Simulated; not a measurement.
Input, command and steps of a relaxation.

```yaml
crystal:
  lattice:
    - [0.0, 3.0952620663, 3.0952620663]
    - [3.0952620663, 0.0, 3.0952620663]
    - [3.0952620663, 3.0952620663, 0.0]
  atoms:
    - { symbol: Mg, position: [0.0, 0.0, 0.0] }
    - { symbol: Mg, position: [0.25, 0.25, 0.25] }
    - { symbol: Cu, position: [0.625, 0.625, 0.625] }
    - { symbol: Cu, position: [0.125, 0.625, 0.625] }
    - { symbol: Cu, position: [0.625, 0.625, 0.125] }
    - { symbol: Cu, position: [0.625, 0.125, 0.625] }
basis:
  ecutwfc: 420
kpoints:
  mp_grid: { grid: [10, 10, 10] }
hamiltonian:
  xc: pbesol
scf:
  occupations: { method: gaussian, width: 0.1 }
output:
  forces: true
  stress: true
  eigenvalues: true
relax:
  adjacent_minimum: "off"
  f_tol: 0.008
  max_steps: 50
  cell: { stress_tol: 0.08, p_target: 90.0 }
```

```bash
dft run input.yaml --threads 1 --pin off --max-ram 2560MiB --backend cpu --events-out ev --progress --plain --runs-dir out
```

The calculation used an electronic-structure code, DFT PBEsol, scalar-relativistic, plane waves, PAW.

Of 5 frames 5 are shown, positions in Å and forces in eV/Å; the SCF threshold varies from step to step. Steps run on the plane waves of an earlier cell, with a Pulay correction in the pressure. The basis is chosen afresh for the last frame, the zero of the energies, and at times for earlier ones too; energy and pressure can step there, also at an unchanged geometry. Where two frames share a geometry here, they differ by under 2 meV/atom and 0.3 GPa. The relaxation lowers the enthalpy F + PV at the target pressure, so the free energy itself can rise.

```xyz
6
Lattice="0.0000 3.0953 3.0953 3.0953 0.0000 3.0953 3.0953 3.0953 0.0000" Properties=species:S:1:pos:R:3:forces:R:3 pbc="T T T" step=1 free_energy_over_end_meV_per_atom=-135.68 pressure_GPa=78.59
Mg    0.0000    0.0000    0.0000    0.0000    0.0000    0.0000
Mg    1.5476    1.5476    1.5476    0.0000    0.0000    0.0000
Cu    3.8691    3.8691    3.8691    0.0000    0.0000    0.0000
Cu    3.8691    2.3214    2.3214    0.0000    0.0000    0.0000
Cu    2.3214    2.3214    3.8691    0.0000    0.0000    0.0000
Cu    2.3214    3.8691    2.3214    0.0000    0.0000    0.0000
6
Lattice="0.0000 3.0738 3.0738 3.0738 0.0000 3.0738 3.0738 3.0738 0.0000" Properties=species:S:1:pos:R:3:forces:R:3 pbc="T T T" step=2 free_energy_over_end_meV_per_atom=-30.22 pressure_GPa=87.49
Mg    0.0000    0.0000    0.0000    0.0000    0.0000    0.0000
Mg    1.5369    1.5369    1.5369    0.0000    0.0000    0.0000
Cu    3.8423    3.8423    3.8423    0.0000    0.0000    0.0000
Cu    3.8423    2.3054    2.3054    0.0000    0.0000    0.0000
Cu    2.3054    2.3054    3.8423    0.0000    0.0000    0.0000
Cu    2.3054    3.8423    2.3054    0.0000    0.0000    0.0000
6
Lattice="0.0000 3.0679 3.0679 3.0679 0.0000 3.0679 3.0679 3.0679 0.0000" Properties=species:S:1:pos:R:3:forces:R:3 pbc="T T T" step=3 free_energy_over_end_meV_per_atom=0.84 pressure_GPa=90.08
Mg    0.0000    0.0000    0.0000    0.0000    0.0000    0.0000
Mg    1.5339    1.5339    1.5339    0.0000    0.0000    0.0000
Cu    3.8348    3.8348    3.8348    0.0000    0.0000    0.0000
Cu    3.8348    2.3009    2.3009    0.0000    0.0000    0.0000
Cu    2.3009    2.3009    3.8348    0.0000    0.0000    0.0000
Cu    2.3009    3.8348    2.3009    0.0000    0.0000    0.0000
6
Lattice="0.0000 3.0681 3.0681 3.0681 0.0000 3.0681 3.0681 3.0681 0.0000" Properties=species:S:1:pos:R:3:forces:R:3 pbc="T T T" step=4 free_energy_over_end_meV_per_atom=-0.18 pressure_GPa=90.00
Mg    0.0000    0.0000    0.0000    0.0000    0.0000    0.0000
Mg    1.5340    1.5340    1.5340    0.0000    0.0000    0.0000
Cu    3.8351    3.8351    3.8351    0.0000    0.0000    0.0000
Cu    3.8351    2.3011    2.3011    0.0000    0.0000    0.0000
Cu    2.3011    2.3011    3.8351    0.0000    0.0000    0.0000
Cu    2.3011    3.8351    2.3011    0.0000    0.0000    0.0000
6
Lattice="0.0000 3.0681 3.0681 3.0681 0.0000 3.0681 3.0681 3.0681 0.0000" Properties=species:S:1:pos:R:3:forces:R:3 pbc="T T T" step=5 free_energy_over_end_meV_per_atom=0.00 pressure_GPa=90.00
Mg    0.0000    0.0000    0.0000    0.0000    0.0000    0.0000
Mg    1.5340    1.5340    1.5340    0.0000    0.0000    0.0000
Cu    3.8351    3.8351    3.8351    0.0000    0.0000    0.0000
Cu    3.8351    2.3011    2.3011    0.0000    0.0000    0.0000
Cu    2.3011    2.3011    3.8351    0.0000    0.0000    0.0000
Cu    2.3011    3.8351    2.3011    0.0000    0.0000    0.0000
```

The run took 42 s on 1 thread of Arm Neoverse V2, with other jobs on the host, peak memory 0.41 GiB.